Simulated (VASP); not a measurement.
The system is ScGe.

```
Ge Sc
1.0
     2.00485   -5.05084    0.00000
     2.00485    5.05084    0.00000
     0.00000    0.00000    3.77495
Ge Sc
2 2
Cartesian
  2.0048 0.9042 2.8312
  2.0048 -0.9042 0.9437
  2.0048 3.6670 2.8312
  2.0048 -3.6670 0.9437
```

The cell comes from a database or a generator and needn't be the stable form of this composition.

* Program: VASP 6.6.1
* Task: relaxation of cell and atoms
* Functional: LDA
* Potentials or basis: VASP PAW LDA potentials, release 64 (Ge_d, Sc_sv)
* Cutoff: 600 eV
* k mesh: 5 × 5 × 5
* Occupations: fermi-dirac, width 0.05 eV
* Spin: no spin polarisation

At the start: pressure -5.4 GPa; volume 19.11 Å³/atom.

Question: Where does the relaxation end?

Answer: Over 11 steps the energy falls by 19.3 meV/atom and the volume is 18.05 Å³/atom (-5.6 %); space group Cmcm (No. 63, to 0.05 Å).

The path:
```tsv
step	energy change (eV)	largest force (eV/Å)	pressure (GPa)	volume (Å³)
1	0.0000	0.1130	-5.40	76.45
2	-0.0427	0.0455	4.29	69.54
3	-0.0766	0.0387	-0.18	72.18
4	-0.0766	0.0354	0.21	72.05
5	-0.0771	0.0312	-0.14	72.28
6	-0.0771	0.0309	-0.16	72.29
7	-0.0772	0.0143	-0.01	72.19
8	-0.0772	0.0110	0.05	72.17
9	-0.0772	0.0133	0.00	72.18
10	-0.0772	0.0111	0.03	72.17
11	-0.0773	0.0048	0.00	72.19
```

Final structure:
```cif
data_structure
_symmetry_space_group_name_H-M 'P 1'
_symmetry_Int_Tables_number 1
_cell_length_a 5.3204
_cell_length_b 5.3204
_cell_length_c 3.7214
_cell_angle_alpha 90.000
_cell_angle_beta 90.000
_cell_angle_gamma 136.740
_cell_volume 72.19
loop_
_atom_site_label
_atom_site_type_symbol
_atom_site_fract_x
_atom_site_fract_y
_atom_site_fract_z
_atom_site_occupancy
Ge1 Ge 0.41023 0.58977 0.75000 1
Ge2 Ge 0.58977 0.41023 0.25000 1
Sc1 Sc 0.13617 0.86383 0.75000 1
Sc2 Sc 0.86383 0.13617 0.25000 1
```

The LDA cell relaxation behind this (4 atoms in its input) needed 11 min (wall time) on one MPI rank of Intel Xeon Platinum 8259CL (Skylake/Cascade Lake). Command: `mpirun -np 1 vasp_std > vasp.out`. The host was shared with other jobs, which can slow a run.
